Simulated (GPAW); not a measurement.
A run of GPAW 26.7.0 is set up as follows.

run.py

```python
from ase.filters import FrechetCellFilter
from ase.io import read, write
from ase.optimize import BFGS
from gpaw import GPAW, PW

atoms = read('POSCAR')
atoms.set_initial_magnetic_moments([7.0, 0.0, 0.0, 0.0])

calc = GPAW(mode=PW(800),
            xc='LDA',
            kpts={'size': (5, 5, 5), 'gamma': True},
            occupations={'name': 'fermi-dirac', 'width': 0.05},
            nbands=48,
            convergence={'density': 1e-05, 'forces': 0.0001},
            maxiter=150,
            txt='gpaw.txt')
atoms.calc = calc
opt = BFGS(FrechetCellFilter(atoms), trajectory='relax.traj', logfile='-')
done = opt.run(fmax=0.02, steps=60)
calc.write('gs.gpw')
write('result.traj', atoms)
print('Converged:', done)
print('Cell:', atoms.cell.cellpar().round(4))
print('Volume:', round(atoms.get_volume(), 4))
print(atoms.get_scaled_positions().round(5))
```

Contents of POSCAR:

```
GdIn3
1.0
    4.6393402700      0.0000000000      0.0000000000
    0.0000000000      4.6393402700      0.0000000000
    0.0000000000      0.0000000000      4.6393402700
Gd In
1 3
Direct
    0.0000000000      0.0000000000      0.0000000000
    0.5000000000      0.5000000000      0.0000000000
    0.0000000000      0.5000000000      0.5000000000
    0.5000000000      0.0000000000      0.5000000000
```

Potentials or basis: the program's PAW data sets (release 1.2.1) made for this functional, pw.

The run is started by

```console
$ OMP_NUM_THREADS=1 python run.py
```

Estimate the site moments.

Gd +6.82; In -0.02 μB.

What does it give for the band gap on the k mesh?

None (metal or under the smearing width).

Predict the relaxed volume.

22.99 Å³/atom.

Final structure:
```cif
data_structure
_symmetry_space_group_name_H-M 'P 1'
_symmetry_Int_Tables_number 1
_cell_length_a 4.5135
_cell_length_b 4.5135
_cell_length_c 4.5135
_cell_angle_alpha 90.000
_cell_angle_beta 90.000
_cell_angle_gamma 90.000
_cell_volume 91.95
loop_
_atom_site_label
_atom_site_type_symbol
_atom_site_fract_x
_atom_site_fract_y
_atom_site_fract_z
_atom_site_occupancy
Gd1 Gd 0.00000 0.00000 0.00000 1
In1 In 0.50000 0.50000 0.00000 1
In2 In 0.00000 0.50000 0.50000 1
In3 In 0.50000 0.00000 0.50000 1
```

Caveat: one-centre terms of the f shell are cut off; each step starts from the last one's moments, so a moment once lost doesn't come back; the real-space grid changes only in steps as the cell moves; spin-orbit coupling is left out, which moves the levels of the heavy elements; without U or exact exchange the f levels are misplaced, which can shift volumes. The state reached can hang on the start; a lower one may exist.

Cost: the LDA cell relaxation behind this (4 atoms in its input) took 6.7 min (wall time) on one thread of Arm Neoverse V2. The host was shared with other jobs.
